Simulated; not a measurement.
# AgO (P2_1/c): band structure with PBEsol

Aim: the band structure of AgO with PBEsol.

All numbers are computed with an electronic-structure code; they aren't measurements. Logs are shortened: lines on timing, memory, paths and dates and some standing lists are left out, and cuts for length are marked.

### 1 The structure

Symmetry: P2_1/c, No. 14, monoclinic system. The conventional cell has a = 5.852 Å, b = 3.467 Å, c = 5.484 Å, α = 90.00°, β = 107.66°, γ = 90.00°. Around Ag (site symmetry -1) lie 4 O at 2.01 to 2.04 Å. Ag (site symmetry -1) is surrounded by 2 O at 2.15 Å. O (site symmetry 1) has 3 Ag at 2.01 to 2.15 Å as nearest neighbours.

### 2 Band structure, PBEsol

The input, input.yaml:

```yaml
crystal:
  lattice:
    - [5.8517, 0.0, 0.0]
    - [0.0, 3.4674, 0.0]
    - [-1.6638825077, 0.0, 5.2252806088]
  atoms:
    - { symbol: Ag, position: [0.5, 0.5, 0.0] }
    - { symbol: Ag, position: [0.5, 0.0, 0.5] }
    - { symbol: Ag, position: [0.0, 0.5, 0.5] }
    - { symbol: Ag, position: [0.0, 0.0, 0.0] }
    - { symbol: O, position: [0.2949, 0.153, 0.7187] }
    - { symbol: O, position: [0.7051, 0.653, 0.7813] }
    - { symbol: O, position: [0.7051, 0.847, 0.2813] }
    - { symbol: O, position: [0.2949, 0.347, 0.2187] }
hamiltonian:
  xc: pbesol
  pseudopotentials: { kind: paw }
kpoints:
  mp_grid: { grid: [5, 8, 5] }
  band_path:
    path:
      - [[0.0, 0.0, 0.0], [-0.5, 0.0, 0.0], [-0.6276030841, 0.0, 0.3941120163], [-0.5, 0.0, 0.5], [-0.5, -0.5, 0.5], [-0.3723969159, -0.5, 0.6058879837], [0.0, -0.5, 0.5], [0.0, 0.0, 0.5], [-0.3723969159, 0.0, 0.6058879837]]
      - [[-0.6276030841, -0.5, 0.3941120163], [-0.5, -0.5, 0.0], [0.0, -0.5, 0.0]]
      - [[-0.5, 0.0, 0.0], [-0.5, -0.5, 0.0]]
    npoints: 10
scf:
  occupations: { method: fermi_dirac, width: 0.05 }
  n_extra_bands: 20
output:
  forces: true
  stress: true
  eigenvalues: true
  fatbands: true
```

Potentials or basis: built-in PAW.

Started as:

```bash
dft run input.yaml --threads 4 --pin off --max-ram 11264MiB --backend cpu --events-out ev --progress --plain --runs-dir out
```

The program printed:

```text
Warning: RAYON_NUM_THREADS=4 ignored (pool sized by the plan → 4); use --threads N
scf.n_extra_bands = 20 over 50 filled bands (N_el = 100.0): the run solves 70 bands
Engine: dft, aarch64-unknown-linux-gnu
Pseudopotentials: kind: paw
Pseudopotential: Ag, paw, valence charge 19, recommended cutoff 420 eV (normal), Ag.paw
Pseudopotential: O, paw, valence charge 6, recommended cutoff 420 eV (normal), O.paw
Functional definition: PBEsol
  exchange = pbesol_x
  correlation = pbesol_c
Crystal: 8 atoms, lattice volume = 106.022 Å³
Basis set: ecut = 420 eV, 2065 PW (Γ), exchange–correlation on 80×48×80 points (8 copies of the dense FFT grid, shifted against one another)
Bands: 70, of which v1, the nominal top of the filled ones, is band 50 counted from 1 (49 counted from 0)
Symmetry: 4 space group operations
Space group: P21/c (ITA 14), of the structure as read, at distance tolerance 4.7e-5 Å
k-points: 65 of 200
Non-local potential: Ag, projectors of the file, l = 0: 3, l = 1: 2, l = 2: 2, l = 3: 1
Non-local potential: O, projectors of the file, l = 0: 2, l = 1: 2, l = 2: 1
PAW form: soft (Blöchl's): semilocal exchange-correlation on the pseudo side does not see the compensation charge
PAW frozen core: Ag, regenerated for the run's functional, and the local potential with it (the file was generated under x = pbe(κ = 0.804, μ = 0.2195149727645171), c = pbe(β = 0.06672455060314922))
PAW frozen core: O, regenerated for the run's functional, and the local potential with it (the file was generated under x = pbe(κ = 0.804, μ = 0.2195149727645171), c = pbe(β = 0.06672455060314922))
PAW one-centre angular grid: Ag, 590 points (default); XC on 64 Gauss nodes
PAW one-centre angular grid: O, 110 points (default); XC on 64 Gauss nodes
Initial density: superposition of atomic densities (neutral atoms: chi_scale 0, normalization atom), corrected by the library's trained network
Initial wavefunctions: pseudopotential atomic-orbital guess
Functional: x = pbesol(κ = 0.804, μ = 0.12345679012345678), c = pbesol(β = 0.046)
SCF iter   1: F=—  HF=-32322.953691 eV  |F-HF|=—  |Δ(HF+E_count)|=         —  Δρ=1.78e-2  dr2=2.86e-1  ethr=1.77e-3  ⟨swp⟩=5.4  Hψ=15946  notcnv=0  defer=429
preconditioner: auto → Kerker (q_TF=auto, 2.702 Å⁻¹)  [metal: Δε(μ)=0.126 eV  Ē_g=15.032 eV  σ=0.050 eV  W_gap=0.47  n_scr=34 (ndim 8)  ℏωp=29.7 eV  f_vac=0.001  D(μ)=0.38/eV (n_scr^D=0)]
SCF iter   2: F=—  HF=-32322.895341 eV  |F-HF|=—  |Δ(HF+E_count)|=   5.83e-2  Δρ=8.27e-3  dr2=7.69e-2  ethr=2.86e-4  ⟨swp⟩=2.0  Hψ=5815  notcnv=0  defer=728
SCF iter   3: F=—  HF=-32322.876886 eV  |F-HF|=—  |Δ(HF+E_count)|=   1.85e-2  Δρ=1.63e-3  dr2=5.76e-3  ethr=7.69e-5  ⟨swp⟩=2.5  Hψ=6273  notcnv=0  defer=728
SCF iter   4: F=—  HF=-32322.876000 eV  |F-HF|=—  |Δ(HF+E_count)|=   8.86e-4  Δρ=5.59e-4  dr2=1.08e-3  ethr=5.76e-6  ⟨swp⟩=1.0  Hψ=3822  notcnv=0  defer=728
SCF iter   5: F=—  HF=-32322.875819 eV  |F-HF|=—  |Δ(HF+E_count)|=   1.80e-4  Δρ=1.88e-4  dr2=1.33e-4  ethr=1.08e-6  ⟨swp⟩=1.4  Hψ=4364  notcnv=0  defer=728
SCF iter   6: F=—  HF=-32322.875792 eV  |F-HF|=—  |Δ(HF+E_count)|=   2.71e-5  Δρ=7.43e-5  dr2=1.40e-5  ethr=1.33e-7  ⟨swp⟩=1.7  Hψ=4283  notcnv=0  defer=728
SCF iter   7: F=—  HF=-32322.875868 eV  |F-HF|=—  |Δ(HF+E_count)|=   7.56e-5  Δρ=3.78e-5  dr2=2.09e-6  ethr=1.40e-8  ⟨swp⟩=2.1  Hψ=5627  notcnv=0  defer=728
SCF iter   8: F=—  HF=-32322.875867 eV  |F-HF|=—  |Δ(HF+E_count)|=   1.28e-7  Δρ=1.18e-5  dr2=1.36e-7  ethr=2.09e-9  ⟨swp⟩=2.0  Hψ=6205  notcnv=0  defer=728
SCF iter   9: F=-32322.875868 eV  HF=-32322.875868 eV  |F-HF|=1.96e-9  |Δ(HF+E_count)|=   3.51e-8  Δρ=2.81e-6  dr2=9.23e-9  ethr=1.00e-10  ⟨swp⟩=10.6  Hψ=20932  notcnv=0
SCF 1 converged in 9 iterations: F = -32322.875868 eV  dr2 = 9.23e-9
NSCF: frozen V_eff on 113 k-points
SCF converged after 9 iterations
Free energy (F): -32322.875868 eV
Harris-Foulkes:  -32322.875868 eV  (|F-HF|=1.96e-9)
Internal energy: -32322.869996 eV  (E = F + TS)
E sigma→0 (E₀):  -32322.872932 eV
Entropy (-TS):   -0.005872 eV (-0.734 meV/atom)
Fermi energy:    11.985667 eV
--- Per-component energies (eV) ---
  E_band       = -1209.236704
  E_kinetic    = 2790.950536
  E_local      = -11208.024413  (includes V_loc(G=0)·N_el)
  E_nonlocal   = 527.692831
  E_hartree    = 4880.400048
  E_xc         = -1018.866534
  E_vxc        = -1301.785045  (∫ρ·V_xc dr)
  E_paw        = -15942.250534  (= ΣΔE_a)
  E_vpaw       = -1778.883114  (= ΣTr[D̂ρ^β])
  E_aug_tail   = 0.010602  (compensation charges beyond the density's cutoff)
  E_ewald      = -12354.214641
  E_core_change = 1.432108  (= ΣΔE_core)
  E_smearing   = -0.005872  (= −TS)
  E_closure    = 0.000000  (closes the sum)
  Σ components = -32322.875868   (vs F -32322.875868, Δ=0.00e0)
--- Forces (eV/Å), atoms counted from 1 ---
  atom   1  Ag     0.00000000     0.00000000    -0.00000000
  atom   2  Ag    -0.00000000     0.00000000     0.00000000
  atom   3  Ag     0.00000000     0.00000000     0.00000000
  atom   4  Ag     0.00000000     0.00000000    -0.00000000
  atom   5  O     -0.30378879     0.30845849     0.01587937
  atom   6  O      0.30378879     0.30845849    -0.01587937
  atom   7  O      0.30378879    -0.30845849    -0.01587937
  atom   8  O     -0.30378879    -0.30845849     0.01587937
  max |Σ_I F_I| component: 1.11e-16 eV/Å
--- Stress (GPa, compression-positive) ---
       -0.715154      -0.000000      -2.506771
       -0.000000      -1.001035      -0.000000
       -2.506770      -0.000000      -0.926810
  P = ⅓ Tr σ = -0.8810 GPa (-8.810 kbar)
--- Band table (eV; the first three rows and the last of 65) ---
  k-point 0: bands = ["-80.1807", "-80.1786", "-78.4913", "-78.4895", "-43.8867", "-43.8705", "-43.8407", "-43.8338", "-43.2545", "-43.2486", "-42.0895", "-42.0894", "-41.9996", "-41.9881", "-41.9625", "-41.9584", "-6.7292", "-5.9512", "-5.7268", "-5.6740", "4.7532", "4.7624", "5.0315", "5.5707", "5.6794", "7.0278", "7.2570", "7.4654", "7.6123", "7.8137", "8.1125", "8.2989", "8.3547", "8.4570", "8.5058", "8.7150", "8.9133", "8.9200", "9.0619", "9.1214", "9.4062", "9.4269", "9.4837", "9.5633", "9.7854", "9.9439", "10.2817", "10.3627", "11.3107", "12.0188", "12.9592", "13.3630", "13.5469", "16.3983", "16.4293", "18.4448", "19.6372", "19.9489", "20.7065", "23.3875", "23.7280", "24.5446", "24.8225", "25.7932", "26.6793", "28.2876", "28.6630", "29.1246", "29.1882", "29.3909"]
  k-point 1: bands = ["-80.1805", "-80.1788", "-78.4912", "-78.4896", "-43.8843", "-43.8711", "-43.8409", "-43.8355", "-43.2539", "-43.2492", "-42.0894", "-42.0892", "-41.9982", "-41.9887", "-41.9626", "-41.9594", "-6.6407", "-5.9382", "-5.7809", "-5.7481", "4.8462", "5.0295", "5.1850", "5.5202", "5.7917", "7.0418", "7.0447", "7.3793", "7.4013", "7.6372", "7.6955", "8.1068", "8.2664", "8.3227", "8.5320", "8.8433", "8.8528", "8.9318", "9.0978", "9.3333", "9.4559", "9.5383", "9.7292", "9.7582", "9.8971", "10.0145", "10.1890", "10.3167", "11.4021", "11.8425", "12.7392", "13.1928", "13.7100", "16.0011", "16.8268", "19.1394", "19.6404", "19.6724", "21.5112", "22.6043", "23.5470", "24.6747", "25.8610", "26.0180", "26.6486", "28.1823", "28.2723", "28.3658", "28.8289", "29.1253"]
  k-point 2: bands = ["-80.1800", "-80.1793", "-78.4907", "-78.4901", "-43.8787", "-43.8735", "-43.8407", "-43.8388", "-43.2525", "-43.2507", "-42.0891", "-42.0891", "-41.9946", "-41.9909", "-41.9625", "-41.9614", "-6.4001", "-6.0854", "-5.8626", "-5.8023", "5.0559", "5.2999", "5.6509", "5.7473", "6.1658", "6.4818", "6.7309", "6.7789", "7.1528", "7.2437", "7.6785", "7.7330", "8.3101", "8.4084", "8.5239", "8.5698", "8.9609", "9.0128", "9.0829", "9.3655", "9.4383", "9.6385", "9.7263", "9.8560", "10.3256", "10.3622", "10.5145", "10.5663", "11.2931", "11.4361", "12.4004", "12.5649", "14.5217", "15.3355", "17.6872", "18.4867", "19.9308", "20.6273", "21.8163", "23.3323", "23.3658", "24.7408", "25.8979", "26.0818", "26.7022", "27.0841", "27.6958", "27.9897", "28.3440", "28.5098"]
  k-point 64: bands = ["-80.1794", "-80.1794", "-78.4901", "-78.4901", "-43.8766", "-43.8766", "-43.8414", "-43.8414", "-43.2561", "-43.2561", "-42.0917", "-42.0917", "-41.9962", "-41.9962", "-41.9630", "-41.9630", "-6.1577", "-6.1577", "-5.7172", "-5.7172", "5.0498", "5.0498", "5.4295", "5.4295", "6.1110", "6.1110", "6.6806", "6.6806", "7.0758", "7.0758", "8.1723", "8.1723", "8.6054", "8.6054", "8.7372", "8.7372", "8.8470", "8.8470", "9.2188", "9.2188", "9.5424", "9.5424", "9.6985", "9.6985", "10.0807", "10.0807", "10.4671", "10.4671", "11.6721", "11.6721", "12.9670", "12.9670", "16.3996", "16.3996", "18.1083", "18.1083", "19.4826", "19.4826", "20.7784", "20.7784", "22.5942", "22.5942", "23.7260", "23.7260", "26.0864", "26.0864", "26.7032", "26.7032", "27.7410", "27.7410"]
```

Run time: 17 s. Hardware: 4 threads of Arm Neoverse V2, shared host; peak memory 0.67 GiB.

What came out:

```
Free energy            : -32322.8759 eV
Pressure               : -0.9 GPa
Largest force          : 0.433 eV/Å
Band gap on the k mesh : none (metal or under the smearing width)
```

Forces on the atoms (eV/Å):
```
Ag   0.000  0.000  0.000
Ag   0.000  0.000  0.000
Ag   0.000  0.000  0.000
Ag   0.000  0.000  0.000
O   -0.304  0.308  0.016
O    0.304  0.308 -0.016
O    0.304 -0.308 -0.016
O   -0.304 -0.308  0.016
```

Stress tensor (GPa, compression positive):
```
-0.72  0.00 -2.51
 0.00 -1.00  0.00
-2.51  0.00 -0.93
```

Levels at the corners of the path, in eV from the Fermi level:
```
point  band 46  band 47  band 48  band 49  band 50  band 51  band 52  band 53  band 54  band 55
    Γ    -2.04    -1.70    -1.62    -0.67     0.03     0.97     1.38     1.56     4.41     4.44
    Y    -1.39    -1.18    -1.01    -0.99    -0.51     0.16     1.39     2.94     3.67     5.50
    H    -1.53    -1.39    -1.33    -1.12    -1.04     0.46     0.50     3.61     3.68     4.95
    C    -1.91    -1.41    -1.41    -1.13    -1.13     0.44     0.44     3.70     3.70     5.73
    E    -2.31    -1.58    -1.58    -0.07    -0.07     1.17     1.17     4.50     4.50     5.74
   M1    -2.17    -1.52    -1.52    -0.24    -0.24     0.97     0.97     4.65     4.65     5.68
    A    -1.49    -1.19    -1.19    -0.86    -0.86     0.31     0.31     5.22     5.22     5.42
    X    -1.57    -1.33    -1.33    -0.70    -0.70     0.40     0.40     2.96     2.96     6.12
   H1    -1.53    -1.39    -1.33    -1.12    -1.04     0.46     0.50     3.61     3.68     4.95
    M    -2.17    -1.52    -1.52    -0.24    -0.24     0.97     0.97     4.65     4.65     5.68
    D    -1.58    -1.25    -1.25    -0.57    -0.57     0.73     0.73     4.33     4.33     6.43
    Z    -1.59    -1.47    -1.47    -0.95    -0.95     1.12     1.12     4.51     4.51     6.88
    Y    -1.39    -1.18    -1.01    -0.99    -0.51     0.16     1.39     2.94     3.67     5.50
    D    -1.58    -1.25    -1.25    -0.57    -0.57     0.73     0.73     4.33     4.33     6.43
```

Caveat: the pressure holds a Pulay correction of +0.5 GPa for the finite cutoff; the PAW data sets come from PBE, with cores solved anew for the run's functional, which leaves a small shift of forces and pressure.
